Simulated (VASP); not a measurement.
Crystal: GaP.

```
Ga P
1.0
     3.84172    0.00000    0.00000
    -1.92086    3.32703    0.00000
     0.00000    0.00000    6.33293
Ga P
2 2
Direct
  0.33333 0.66667 0.00005
  0.66667 0.33333 0.50005
  0.33333 0.66667 0.37395
  0.66667 0.33333 0.87395
```

Measurements of this composition are mostly on another form, of space group No. 216.

Base run:

| Item | Value |
| --- | --- |
| Program | VASP 6.6.1 |
| Functional | RPBE |
| Potentials or basis | VASP PAW PBE potentials, release 64 (Ga_d, P) |
| Cutoff | 520 eV |
| k mesh | 8 × 8 × 4 |
| Occupations | fermi-dirac, width 0.05 eV |
| Spin | no spin polarisation |

Its results: band gap on the k mesh 1.46 eV, direct.

**Question.** The run is repeated on the same cell with these changes: functional from RPBE to PBE; occupations from fermi-dirac, width 0.05 eV to gaussian, width 0.026 eV. What comes out?

**Answer.** Band gap on the k mesh 1.37 eV, direct.

Wall-clock times with 4 atoms in the input: PBE single point, 71 s on one MPI rank of AMD EPYC 7R43 (Zen 3); RPBE band structure, 1.8 min on one MPI rank of Intel Xeon Platinum 8559C (Emerald Rapids). Each time covers all that its run computed. The hosts were shared with other jobs.
